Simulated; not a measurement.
The system is Cu2S.

```
Cu S
1.0
     4.24894    0.00000    0.00000
    -2.12447    3.67969    0.00000
     0.00000    0.00000    5.36506
Cu S
4 2
Cartesian
  0.0000 0.0000 1.3413
  2.1245 1.2266 1.3413
  0.0000 2.4531 4.0238
  0.0000 0.0000 4.0238
  0.0000 2.4531 1.3413
  2.1245 1.2266 4.0238
```

The cell comes from a database or a generator and needn't be the stable form of this composition.

- Program: an electronic-structure code
- Task: single point
- Functional: PBE
- Potentials or basis: built-in PAW
- Cutoff: 420 eV (not typed: the program's choice for these potentials)
- k mesh: 7 × 7 × 5
- Occupations: fermi-dirac, width 0.05 eV
- Spin: no spin polarisation

On this cell: pressure 1.3 GPa; largest force under 0.003 eV/Å; band gap on the k mesh none (metal or under the smearing width).

The same run follows on a disturbed copy (atoms moved at random, drawn with an rms of 0.05 Å):

```
Cu S
1.0
     4.24894    0.00000    0.00000
    -2.12447    3.67969    0.00000
     0.00000    0.00000    5.36506
Cu S
4 2
Direct
  0.98868 0.98887 0.24293
  0.67096 0.33940 0.25370
  0.33382 0.66896 0.75471
  0.99876 0.98734 0.75102
  0.33109 0.66327 0.23801
  0.66996 0.34108 0.74369
```

Problem. What does the disturbed cell give?

Solution. The energy (extrapolated to zero smearing) moves by +3.0 meV/atom; pressure 1.6 GPa; largest force 0.366 eV/Å; band gap on the k mesh none (metal or under the smearing width).

Forces on the atoms (eV/Å):
```
Cu   0.122  0.340  0.062
Cu  -0.114 -0.316  0.123
Cu   0.134 -0.218  0.095
Cu  -0.123  0.310 -0.104
S   -0.007  0.000 -0.047
S   -0.012 -0.116 -0.129
```

Stress tensor (GPa, compression positive):
```
 1.73 -0.47 -0.01
-0.47  1.67 -0.02
-0.01 -0.02  1.42
```

Caveats: the run has no spin polarisation.

Timing: of two timed runs behind this (PBE single point; inputs of 6 atoms), the shorter took 4.6 s of wall time and the longer 45 s, on 2 threads of Arm Neoverse V1. Launch command: `dft run input.yaml --threads 2 --pin off --max-ram 5120MiB --backend cpu --events-out ev --progress --plain --runs-dir out`. The hosts were shared with other jobs. The program was a development build.
